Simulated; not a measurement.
Run record: elastic constants by finite strains of RbCl (Pm-3m)

Method: PBEsol, all-electron LAPW, scalar-relativistic.

The cell comes from a PAW relaxation under the same functional.

Command:

```sh
dft run input.yaml --threads 1 --pin off --max-ram 2048MiB --backend cpu --events-out ev --progress --plain --runs-dir out
```

Input:

```yaml
crystal:
  lattice:
    - [3.88638761303, 0.0, 0.0]
    - [0.0, 3.88638761303, 0.0]
    - [0.0, 0.0, 3.88638761303]
  atoms:
    - { symbol: Rb, position: [0.0, 0.0, 0.0] }
    - { symbol: Cl, position: [0.5, 0.5, 0.5] }
kpoints:
  mp_grid: { grid: [6, 6, 6] }
scf:
  occupations: { method: fixed }
hamiltonian:
  xc: pbesol
  pseudopotentials: { kind: all_electron, lapw: { basis_error: 0.0005 } }
elastic:
  mode: relaxed_ion
  stencil: four_point
  amplitude: 0.008
```

The program printed:

```
Warning: RAYON_NUM_THREADS=1 ignored (pool sized by the plan → 1); use --threads N
LAPW: plane waves up to 6.082 Å⁻¹, error target 5.0e-4 eV per atom; small_component_spin mean_spin; Cl in spheres of 1.602 Å, 15 of its electrons in bands, Dirac shells []; Rb in spheres of 1.662 Å, 25 of its electrons in bands, ...
Engine: dft, x86_64-unknown-linux-gnu
Pseudopotentials: kind: all_electron
Pseudopotential: Rb, LAPW, valence charge 25, lapw/all_electron/scalar/gaussian/Rb, Koelling and Harmon's equation, gaussian nucleus
Pseudopotential: Cl, LAPW, valence charge 15, lapw/all_electron/scalar/gaussian/Cl, Koelling and Harmon's equation, gaussian nucleus
Functional definition: PBEsol
  exchange = pbesol_x
  correlation = pbesol_c
davidson cushion auto → on  (no smearing: the cushion is to keep the highest requested band from converging to the state above it; pin scf.eigensolver.cushion to override)
Crystal: 2 atoms, lattice volume = 58.700 Å³
Basis set: ecut = 140.9485470966712 eV, 251 PW (Γ), exchange–correlation at level 2
Bands: 24, of which v1, the nominal top of the filled ones, is band 20 counted from 1 (19 counted from 0)
Symmetry: 48 space group operations
Space group: Pm-3m (ITA 221), of the structure as read, at distance tolerance 3.9e-5 Å
k-points: 20 of 216
Non-local potential: Rb, projectors of the file, none
Non-local potential: Cl, projectors of the file, none
Initial density: superposition of atomic densities (chi_scale 0.1, normalization cell, long waves kept (reshape's long-wave potential 0.00 eV rms))
Initial wavefunctions: plane waves of lowest kinetic energy (no species holds an atomic orbital)
Functional: x = pbesol(κ = 0.804, μ = 0.12345679012345678), c = pbesol(β = 0.046)
iter 1 solved again at ethr=1.04e-3 eV; its pass at ethr=1.00e-1 eV (dr2=4.14e-1 eV) is discarded
SCF iter   1: F=—  HF=-93615.756184 eV  |F-HF|=—  |Δ(HF+E_count)|=         —  Δρ=1.65e-2  dr2=4.14e-1  ethr=1.04e-3  ⟨swp⟩=2.6  Hψ=2866  notcnv=0
[... 163 lines left out ...]
  C = ∂σ_k/∂η_j (tension-positive GPa; Voigt order 11 22 33 23 13 12):
        44.499      7.961      7.961     -0.000     -0.000     -0.000
         7.961     44.499      7.961     -0.000     -0.000     -0.000
         7.961      7.961     44.499     -0.000     -0.000     -0.000
        -0.000     -0.000     -0.000      8.482      0.000      0.000
         0.000      0.000     -0.000      0.000      8.482      0.000
         0.000     -0.000      0.000      0.000      0.000      8.482
  reference stress σ⁰ (GPa):     -0.011     -0.011     -0.011      0.000      0.000      0.000
  no Pulay correction (none for the plane-wave cutoff is built on LAPW): the batch's stresses and constants are at fixed plane waves
  C* (energy form; C + prestress term) asymmetry max|C*_kj − C*_jk| = 4.441e-15 GPa — a small one proves nothing (zero by symmetry where the batch's group is 432, −43m or m−3m); a large one is finite-difference/SCF noise where ...
  moduli (Voigt/Reuss/Hill, GPa): K = 20.14/20.14/20.14   G = 12.40/10.80/11.60   E = 29.19   ν = 0.258
  mechanically stable: yes (min eigenvalue of sym C = 8.48 GPa)
  where every solve meets its electron count the energy-path curvature estimates C_jj along a normal strain and C_jj − ¼(σ⁰_aa + σ⁰_bb) along a shear (ab), closely only under elastic.basis: deformed
  strain η (Voigt 11):  stress-route row diagonal C_11 = 44.50 GPa, energy-path curvature d²(F+E_count)/dδ²/Ω₀ = 44.50 GPa
    cells at ±δ against ±2δ: C11 44.52 and 44.57 GPa, apart by 0.12 % of the column's largest entry
         δ    σ_11 (GPa)             F (eV)   n_scf  n_hpsi   n_pw
    -1.600e-2      -0.7489      -93615.4419399      10   39510    251   relax 0 steps, max|allowed force component| 1.16e-30 eV/Å
    -8.000e-3      -0.3732      -93615.4435810       9   36790    251   relax 0 steps, max|allowed force component| 4.31e-32 eV/Å
     8.000e-3       0.3391      -93615.4436565       9   36623    251   relax 0 steps, max|allowed force component| 1.66e-31 eV/Å
     1.600e-2       0.6773      -93615.4421641      10   39433    251   relax 0 steps, max|allowed force component| 1.60e-31 eV/Å
  strain η (Voigt 23):  stress-route row diagonal C_44 = 8.48 GPa, energy-path curvature d²(F+E_count)/dδ²/Ω₀ = 8.49 GPa
    cells at ±δ against ±2δ: C44 8.48 and 8.49 GPa, apart by 0.09 % of the column's largest entry
         δ    σ_23 (GPa)             F (eV)   n_scf  n_hpsi   n_pw
    -1.600e-2      -0.1359      -93615.4437422       9   47139    251   relax 0 steps, max|allowed force component| 1.97e-31 eV/Å
    -8.000e-3      -0.0679      -93615.4440410       8   43148    251   relax 0 steps, max|allowed force component| 2.61e-30 eV/Å
     8.000e-3       0.0679      -93615.4440410       8   43121    251   relax 0 steps, max|allowed force component| 8.57e-31 eV/Å
     1.600e-2       0.1359      -93615.4437422       9   47099    251   relax 0 steps, max|allowed force component| 4.93e-32 eV/Å
```

The calculation finished and met its thresholds.

**Strained cells**

Elastic constants of a crystal by Kohn-Sham DFT: slopes of the stress over finite engineering strains of the given cell, Voigt indices, Cartesian axes as in the input; stress of each strained cell less that at rest, tension positive.

| strain component | strain | stress xx (GPa) | stress yy (GPa) | stress zz (GPa) | stress yz (GPa) | stress xz (GPa) | stress xy (GPa) | relaxation steps |
| --- | --- | --- | --- | --- | --- | --- | --- | --- |
| xx | -0.016 | -0.7381 | -0.1383 | -0.1383 | 0 | 0 | 0 | 0 |
| xx | -0.008 | -0.3624 | -0.0664 | -0.0664 | 0 | 0 | 0 | 0 |
| xx | 0.008 | 0.3499 | 0.061 | 0.061 | 0 | 0 | 0 | 0 |
| xx | 0.016 | 0.6881 | 0.1169 | 0.1169 | 0 | 0 | 0 | 0 |
| yz | -0.016 | -0.0096 | -0.0082 | -0.0082 | -0.1359 | 0 | 0 | 0 |
| yz | -0.008 | -0.0024 | -0.0021 | -0.0021 | -0.0679 | 0 | 0 | 0 |
| yz | 0.008 | -0.0024 | -0.0021 | -0.0021 | 0.0679 | 0 | 0 | 0 |
| yz | 0.016 | -0.0096 | -0.0082 | -0.0082 | 0.1359 | 0 | 0 | 0 |

### Elastic constants

```
Pressure at rest         : 0.011 GPa
Least elastic eigenvalue : 8.48 GPa
Elastically stable       : yes
```

| index | elastic (GPa) |
| --- | --- |
| 11 | 44.5 |
| 12 | 7.96 |
| 44 | 8.48 |

### Elastic moduli

Hill averages of a grain aggregate, Debye temperature from the mean sound speed over directions.

```json
{
  "Bulk modulus": "20.14 GPa",
  "Shear modulus": "11.6 GPa",
  "Young modulus": "29.19 GPa",
  "Poisson ratio": "0.2585",
  "Bulk over shear modulus": "1.737",
  "Elastic anisotropy index": "0.7418",
  "Least young modulus": "22.31 GPa",
  "Largest young modulus": "42.08 GPa",
  "Longitudinal sound speed": "3226 m/s",
  "Transverse sound speed": "1841 m/s",
  "Elastic debye temperature": "194.7 K",
  "Linear compressibility (x, y, z)": "16.55, 16.55, 16.55 1/TPa",
  "Zener ratio": "0.4643",
  "Cauchy pressure": "-0.52 GPa"
}
```

It took 45 s on 1 thread of Intel(R) Xeon(R) Platinum 8488C (Sapphire Rapids), with other jobs on the host, peak memory 0.35 GiB.
